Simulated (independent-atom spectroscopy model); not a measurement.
Calculated for a thin film: kinematic factor at the mean atomic weight, Rutherford cross section in the laboratory frame with L'Ecuyer screening, area = atoms × cross section. Energy loss, isotope splitting and nuclear resonances are left out, resolution is ideal, and atoms about as light as the ion give no peak. Conditions: 1.5 MeV ⁴He ions, scattering angle 150°.

Task: Which composition gives this spectrum?

| energy (keV) | relative intensity |
| --- | --- |
| 806 | 5.3 |
| 1327 | 100.0 |
| 1376 | 93.7 |

In this model the signal per atom, relative to the largest, is 0.0285 for the peak at 806, 0.534 for the peak at 1327, 1.00 for the peak at 1376.

A. Yb₂MgSb₂
B. Yb₂Mg₄Sb
C. YbMg₂Sb₂
D. Yb₂Mg₃Sb₂

Result: C. Assignments: 806 Mg, 1327 Sb, 1376 Yb. Intensity over signal per atom gives Mg 5.3/0.0285 ≈ 190, Sb 100.0/0.534 ≈ 190, Yb 93.7/1.00 ≈ 94, in the ratio 2 : 2 : 1.
